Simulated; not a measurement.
This session for a convergence test of the k-point mesh of PbS, space group P-6m2 with the program's Python interface holds a mistake.

Typed at the interpreter:
```pycon
>>> import dft
>>> import pandas as pd
>>> cell = (
...     dft.Lattice.from_parameters(4.089698, 4.089698, 3.788167, alpha=90, beta=90, gamma=120)
...     .space_group(187)
...     .atom("Pb", (0.0, 0.0, 0.0))
...     .atom("S", (2 / 3, 1 / 3, 0.5))
... )
>>> cell.resolved().tree()["lattice"]
((4.089698, 0.0, 0.0), (-2.0448489999999993, 3.5417823618064115, 0.0), (2.319583295592816e-16, 4.017636120354813e-16, 3.7881670000000005))
>>> job = (
...     cell.calculation()
...     .occupations("fixed")
...     .functional("PBEsol")
...     .basis(420)
... )
>>> rows = []
>>> for value in [1.0, 0.6, 0.4, 0.3]:
...     report = job.kpoints(spacing=value).run(threads=1).report
...     rows.append((value, report["free_energy_ev"] / len(report["lattice"]["sites"]), report["n_iterations"], report["n_kpoints"]))
...
RunWarning: iter 1: σ=0 fill of 10 bands saw a band overlap (occupied 7.7781 eV > unoccupied 7.1234 eV) — on an unconverged iterate often a transient of an unconverged empty band; one that stands at the close is told there (band_overlap_at_count); if the run [...]
RunWarning: the bands overlap at the fill by count (10 filled at each k-point of a channel): the highest filled level, 7.693250 eV at k-index 24, stands 0.5566 eV over the lowest empty one, 7.136659 eV at k-index 27, so that a fill of the lowest levels lies [...]
>>> table = pd.DataFrame(rows, columns=["spacing (1/A)", "F/atom (eV)", "iterations", "k-points"])
>>> table.round(5)
   spacing (1/A)  F/atom (eV)  iterations  k-points
0            1.0  -6320.18837           6         4
1            0.6  -6320.35466           7         6
2            0.4  -6320.32777           7        15
3            0.3  -6320.32384           6        28
>>> # differences from the last row
>>> for row in rows[:-1]:
...     shift = 1000 * (row[1] - rows[-1][1])
...     print(f"{row[0]}: {shift:+.2f} meV/atom" + ("  (within 1 meV)" if abs(shift) < 1 else ""))
...
1.0: +135.47 meV/atom
0.6: -30.82 meV/atom
0.4: -3.93 meV/atom
```

The session ran to its end, but the result can't be trusted. Why?

The fault: fixed occupations, though the bands overlap at this level of theory. Mended:

```diff
--- before
+++ after
@@
     cell.calculation()
-    .occupations("fixed")
+    .occupations("fermi_dirac", width=0.1)
     .functional("PBEsol")
```

At the Python prompt:
```pycon
[earlier lines as before]
>>> job = (
...     cell.calculation()
...     .occupations("fermi_dirac", width=0.1)
...     .functional("PBEsol")
...     .basis(420)
... )
>>> rows = []
>>> for value in [1.0, 0.6, 0.4, 0.3]:
...     report = job.kpoints(spacing=value).run(threads=1).report
...     rows.append((value, report["free_energy_ev"] / len(report["lattice"]["sites"]), report["n_iterations"], report["n_kpoints"]))
...

>>> table = pd.DataFrame(rows, columns=["spacing (1/A)", "F/atom (eV)", "iterations", "k-points"])
>>> table.round(5)
   spacing (1/A)  F/atom (eV)  iterations  k-points
0            1.0  -6320.18961           6         4
1            0.6  -6320.35561           6         6
2            0.4  -6320.32794           6        15
3            0.3  -6320.32961           6        28
>>> # differences from the last row
>>> for row in rows[:-1]:
...     shift = 1000 * (row[1] - rows[-1][1])
...     print(f"{row[0]}: {shift:+.2f} meV/atom" + ("  (within 1 meV)" if abs(shift) < 1 else ""))
...
1.0: +140.00 meV/atom
0.6: -26.00 meV/atom
0.4: +1.67 meV/atom
```

Notes:
- Spin-orbit coupling, which matters for elements this heavy, is left out.
- The structure comes from a database of computed cells and needn't be a stable or known phase.
- Shifts are counted from the finest mesh, which is itself no proven limit.
- Hardware and time: 4.4 s on 1 thread of Arm Neoverse V2 (shared host), peak memory 0.42 GiB.

(Lines on the test bed's own set-up are left out of the output.)
